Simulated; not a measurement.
# TiRu: energy less free atoms and pressure against volume scale

All results are calculated. Periodic Kohn-Sham DFT of a crystal at fixed atoms, scaled to volume_scale times the given cell; pressure positive in compression, energy less spherical unpolarised free atoms, largest_vzz the field gradient of largest size among the nuclei.

The cell before it is scaled or strained (space group Pm-3m, No. 221):
```
cell vectors (Å)
   3.0670     0.0000     0.0000
   0.0000     3.0670     0.0000
   0.0000     0.0000     3.0670
atoms (fractions of the cell vectors)
Ti  0.50000  0.50000  0.50000
Ru  0.00000  0.00000  0.00000
```

Settings of every row: method all-electron LAPW; functional PBEsol; relativity scalar; k mesh 12x12x12; filling fermi-dirac; smearing width 0.05 eV; basis error target 0.5 meV/atom; nucleus gaussian.

Atom start moment: 0 on all atoms.

| row | volume scale | V (Å³/atom) | energy less free atoms (eV/atom) | pressure (GPa) |
| --- | --- | --- | --- | --- |
| 1 | 0.94 | 13.559 | -9.4343 | 10.519 |
| 2 | 0.96 | 13.848 | -9.4482 | 4.931 |
| 3 | 0.98 | 14.136 | -9.4524 | -0.096 |
| 4 | 0.99 | 14.281 | -9.4513 | -2.417 |
| 5 | 1 | 14.425 | -9.4481 | -4.617 |
| 6 | 1.01 | 14.569 | ? | ? |
| 7 | 1.02 | 14.713 | -9.4361 | -8.679 |
| 8 | 1.04 | 15.002 | -9.4171 | -12.325 |
| 9 | 1.06 | 15.29 | -9.3919 | -15.593 |

Question: what energy less free atoms and pressure should row 6 give?

Worked fit of energy less free atoms. Take u = (V_r/V)^(2/3) − 1 with V_r = 14.353 Å³ an atom, which is twice the finite (Eulerian) strain; such expansions in the strain, on which the Birch-Murnaghan equation of state is built, carry the rest volume and the bulk modulus. The shown rows have u = 0.03867, 0.02417, 0.01021, 0.00336, -0.00333, -0.01638, -0.02905, -0.04128. Least squares give energy less free atoms = −9.44994 − 0.4722 × u + 22.643 × u² eV/atom; a straight line predicts inner rows, each left out in turn, worse (root mean square 0.012 against 4.8e-05 eV/atom). The rows lie off it by 0.0000, -0.0001, 0.0000, 0.0000, 0.0000, 0.0000, 0.0000, 0.0000. Its lowest point lies at u = 0.0104, or V = 14.13 Å³ an atom, and the curvature there gives the bulk modulus at fixed shape and fractions, B = (4/9)(1 + u)² E″(u)/V = 233 GPa. The withheld row has u = -0.00991, so the fit gives −9.44994 − 0.4722 × (-0.00991) + 22.643 × (-0.00991)² = -9.4430 eV/atom.

The calculation gave -9.443 eV/atom. The fit meets it to the printed digit.

Worked fit of pressure. Take u = (V_r/V)^(2/3) − 1 with V_r = 14.353 Å³ an atom, which is twice the finite (Eulerian) strain; such expansions in the strain, on which the Birch-Murnaghan equation of state is built, carry the rest volume and the bulk modulus. The shown rows have u = 0.03867, 0.02417, 0.01021, 0.00336, -0.00333, -0.01638, -0.02905, -0.04128. Least squares give pressure = −3.5349 + 328.796 × u + 892.71 × u² GPa; a straight line predicts inner rows, each left out in turn, worse (root mean square 0.46 against 0.008 GPa). The rows lie off it by 0.004, -0.003, -0.011, 0.003, 0.003, 0.002, 0.008, -0.007 (root mean square 0.0059 GPa). The pressure vanishes at u = 0.0105, or V = 14.13 Å³ an atom, and there the bulk modulus at fixed shape and fractions is B = −V dP/dV = (2/3)(1 + u) dP/du = 234 GPa. The withheld row has u = -0.00991, so the fit gives −3.5349 + 328.796 × (-0.00991) + 892.71 × (-0.00991)² = -6.706 GPa.

The calculation gave -6.702 GPa. The fit lies 0.004 GPa (0.015 % of the column's range) below it; its largest miss of a shown row is 0.011 GPa.

Cost: 9 timed runs behind this (inputs of 2 atoms) took 27 to 34 s of wall time each (median 32 s), on one thread of Arm Neoverse V1 or Arm Neoverse V2. Launch command of the longest: `dft run input.yaml --threads 1 --pin off --max-ram 3072MiB --backend cpu --events-out ev --progress --plain --runs-dir out`. The hosts were shared, so the times are rough. The program was a development build.
